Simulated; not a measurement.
## YMg: enthalpy against pressure

YMg, Pm-3m, a = 3.760 Å. The structure is a COD entry; whether it is the stable form wasn't checked. The program: PBEsol, PAW, 420 eV, Γ-centred 12×12×12 mesh on 2 atoms, Gaussian smearing 0.10 eV; no spin polarisation. Cell and atoms are relaxed at each pressure, and no other structure is tried, so the rows at high pressure may lie past a change of phase. y is the enthalpy over the state at zero pressure; there V0 = 26.577 Å³/atom. The pressures are the targets, met within 0.04 GPa.

| P (GPa) | y (eV/atom) |
| --- | --- |
| -1.0 | -0.1678 |
| 0.0 | 0.0000 |
| 1.0 | 0.1639 |
| 4.0 | 0.6359 |
| 12.0 | ? |
| 25.0 | 3.4320 |
| 50.0 | 6.1625 |
| 90.0 | 9.8503 |

Problem. Fit y = c1 P + c2 P² + c3 P³ to the other rows, say what c1 and c2 mean, and predict the missing value.

Solution. Least squares on the rows shown. y = 0.15682 P − 0.00085651 P² + 3.6684×10⁻⁶ P³. Since dH/dP = V, c1 is V0: 0.15682 eV/GPa × 160.2 = 25.123 Å³ against 26.577; c2 = −V0/(2B0) gives B0 = 92 GPa, where a Birch–Murnaghan fit to the volumes of the same runs (not shown) gives 43 GPa. The volume falls by 49 % over the range, most steeply at the start, which a cubic can't follow: here c1 isn't V0 and c2 doesn't give B0. Above P = −c2/(3 c3) = 78 GPa the cubic's slope, the volume, would rise with pressure, so the form fails there. With a term in P⁴ added, the coefficient of P becomes 0.1648, 5 % more, which shows how far this figure hangs on the form. At P = 12.0 the fit asked for gives 1.7648 eV/atom. The run gave 1.7835 eV/atom, so the fit is 0.0187 eV/atom too low, within twice the rms miss on the fitted rows (0.0114 eV/atom).

The mesh isn't the same in all rows (12×12×12, 14×14×14).

Run times: 8 of the runs behind this (inputs of 2 atoms) took 9.3 to 21 s of wall time each (median 15 s), on one thread (processor not recorded). Among them: PBEsol cell relaxation, 15 s. Launch command: `dft run input.yaml --threads 1 --pin off --max-ram 1331MiB --backend cpu --events-out ev --progress --plain --runs-dir out`. The program was a development build.
